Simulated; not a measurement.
SnPt under changes of volume

One of the cells (19.814 Å³/atom); the others are scaled copies at fixed shape and fractional positions:

```xyz
4
Lattice="4.1014 0.0000 0.0000 -2.0507 3.5519 0.0000 0.0000 0.0000 5.4405" Properties=species:S:1:pos:R:3 pbc="T T T"
Pt    0.0000    0.0000    2.7203
Pt    0.0000    0.0000    0.0000
Sn    2.0507    1.1840    4.0804
Sn    0.0000    2.3679    1.3601
```

| Property | Result |
| --- | --- |
| Program | unnamed code |
| Functional | r2SCAN |
| Potentials or basis | built-in PAW |
| Cutoff | 500 eV (not typed: the program's choice for these potentials) |
| k mesh | 8 × 8 × 5 |
| Occupations | fermi-dirac, width 0.05 eV |
| Spin | no spin polarisation |

```tsv
volume (Å³/atom)	energy over the lowest point (meV/atom)	pressure (GPa)
18.625	74.07	15.7
19.022	41.01	11.2
19.418	18.42	7.2
19.814	5.10	3.7
20.210	0.00	0.6
20.607	2.17	-2.2
21.003	?	?
```

Problem. What does the run at 21.003 Å³/atom give?

Solution. Energy over the lowest point 10.78 meV/atom; pressure -4.6 GPa.

Worked out: A Birch-Murnaghan fit of order 3 (a polynomial in V^(-2/3)) to the other rows has its minimum at 20.28 Å³/atom with B0 = V·E''(V) = 148 GPa and B' = 5.1 at fixed shape and positions, which overstates the stiffness. It gives 10.84 meV/atom at 21.003 Å³/atom, against the run's 10.78, and -dE/dV = -4.7 GPa, against -4.6.

Energies are extrapolated to zero smearing.

Caveats: the PAW data sets come from PBE, with cores solved anew for the run's functional, which leaves a small shift of forces and pressure.

Time and hardware: 7 timed runs behind this (r2SCAN single point; inputs of 4 atoms) took 5 to 7.4 s of wall time each (median 5.1 s), on 2 threads of Arm Neoverse V2. Launch command: `dft run input.yaml --threads 2 --pin off --max-ram 5632MiB --backend cpu --events-out ev --progress --plain --runs-dir out`. The hosts were shared, so the times are rough. The program was a development build.
